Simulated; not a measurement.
TiSb$_{2}$: do energies and stresses tell the same story?

All numbers below come from DFT PBE, scalar-relativistic, plane waves, PAW.

Settings: cutoff 420 eV, Γ-centred mesh 8×8×8 on the computed 6-atom cell, Gaussian smearing of 0.10 eV; no spin polarisation.

Relaxed cell: I4/mcm, a = 6.725 Å, b = 6.725 Å, c = 5.809 Å, α = 90.00°, β = 90.00°, γ = 90.00°, 6 atoms in the primitive cell.

Energies at zero smearing and pressures from the stress tensor, at volumes with shape and atoms relaxed:
```tsv
V (Å³/atom)	E − E(first) (meV/atom)	P (GPa)
19.266	0.00	15.01
19.923	-51.49	10.27
20.580	-85.09	6.26
21.237	-103.58	2.86
21.893	-109.28	-0.01
22.550	-104.16	-2.43
23.207	-89.86	-4.48
24.083	-58.95	-6.73
```

Q: Check P = −dE/dV between neighbouring volumes, and get the bulk modulus from the pressures alone.

A: With 1 eV/Å³ = 160.2 GPa:
| middle V (Å³/atom) | −ΔE/ΔV (GPa) | mean P (GPa) |
| --- | --- | --- |
| 19.595 | 12.559 | 12.638 |
| 20.251 | 8.198 | 8.263 |
| 20.908 | 4.510 | 4.560 |
| 21.565 | 1.391 | 1.427 |
| 22.222 | -1.251 | -1.218 |
| 22.879 | -3.487 | -3.456 |
| 23.645 | -5.654 | -5.607 |

The two differ by 0.08 GPa at most. The mean of two end pressures misses the average over a step by about ΔV² P″/12, up to 0.06 GPa here; with that taken off 0.01 GPa remains. Around V = 21.893 Å³/atom, the two neighbours give B = −V ΔP/ΔV = 21.893 × 5.29 / 1.314 = 88.2 GPa, against B0 = 87.8 GPa from the Birch–Murnaghan fit of the energies.

Cost: 9 runs of about 12 core-minutes in all, on Arm Neoverse V2 (shared hosts).